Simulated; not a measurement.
# N (P4_2/mnm) under several functionals

Plane-wave DFT with scalar-relativistic PAW potentials. The same structure was relaxed (cell and atoms, symmetry kept) in separate runs at each level. Whether it is the stable form of this composition wasn't checked. No spin polarisation.

```csv
level,cutoff (eV),k mesh,V (Å³/atom),a (Å),c (Å),gap (eV),B0 (GPa)
r2SCAN,500,6×6×4,23.697,4.186,5.410,7.88,1
PBEsol,420,6×6×4,27.541,4.391,5.714,7.34,–
PBE,420,6×6×4,28.070,4.416,5.757,7.37,–
```

Task: Where does PBE+D3(BJ) (420 eV, k mesh 6×6×4) fall?

Result: V (Å³/atom) 22.316, a (Å) 4.094, c (Å) 5.325, gap (eV) 6.98. Its volume is the smallest of the set. The usual order of volumes, PBEsol < PBE, holds here (27.541, 28.070 Å³/atom). As a rule PBEsol, built on the gradient expansion of slowly varying densities, lies between LDA and PBE; PBE's stronger gradient term for exchange weakens bonds. Adding D3 to PBE changes the volume by -20.5 %; the term is attractive, so it pulls cells in, most where layers or molecules are weakly bound. r2SCAN lies 15.6 % under PBE in volume. Each gap belongs to its own cell, so it mixes the functional's effect with that of the volume; gaps are the least found on the k mesh or on a band path.

Time and hardware: 8 of the runs behind this (inputs of 4 atoms) took 2.2 to 14 s of wall time each (median 10 s), on 1 to 4 threads of Arm Neoverse V2 or Intel Xeon 6975P-C (Granite Rapids), where recorded. Some hosts were shared, so the times are rough. The program was a development build.
